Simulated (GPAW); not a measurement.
Crystal: Zr.

```
CELL_PARAMETERS angstrom
3.23200 0.00000 0.00000
-1.61600 2.79899 0.00000
0.00000 0.00000 5.14700
ATOMIC_POSITIONS crystal
Zr 0.66667 0.33333 0.75000
Zr 0.33333 0.66667 0.25000
```

```yaml
Program: GPAW 26.7.0
Task: relaxation of cell and atoms
Functional: PBEsol
Dispersion: D3(BJ)+ATM
Potentials_or_basis: PAW data sets generated in the run's folder for this functional
Cutoff: 600 eV
Basis: pw
k_mesh: 8 × 8 × 5
Occupations: fermi-dirac, width 0.05 eV
Spin: no spin polarisation
```

At the start: pressure -6.9 GPa; volume 23.28 Å³/atom.

Question: How do energy, volume and symmetry change on relaxing?

Answer: Over 7 steps the energy falls by 37.9 meV/atom and the volume is 21.60 Å³/atom (-7.2 %); space group P6_3/mmc (No. 194, to 0.05 Å).

Step by step:
```tsv
step	energy change (eV)	largest force (eV/Å)	pressure (GPa)	volume (Å³)
1	0.0000	0.0000	-6.91	46.56
2	-0.0367	0.0000	-5.07	45.57
3	-0.0735	0.0000	0.28	43.11
4	-0.0740	0.0000	0.05	43.20
5	-0.0751	0.0000	-0.28	43.32
6	-0.0757	0.0000	-0.28	43.29
7	-0.0758	0.0000	-0.10	43.21
```

Final structure:
```
CELL_PARAMETERS angstrom
3.13189 0.00000 0.00000
-1.56594 2.71229 0.00000
0.00000 0.00000 5.08630
ATOMIC_POSITIONS crystal
Zr 0.66667 0.33333 0.75000
Zr 0.33333 0.66667 0.25000
```

Caveat: the real-space grid changes only in steps as the cell moves; pairwise dispersion overbinds metals, which lowers pressure and volume.

The GPAW run behind this (2 atoms in its input) took 2 min of wall time on one thread of Arm Neoverse V2. The host was shared with other jobs.
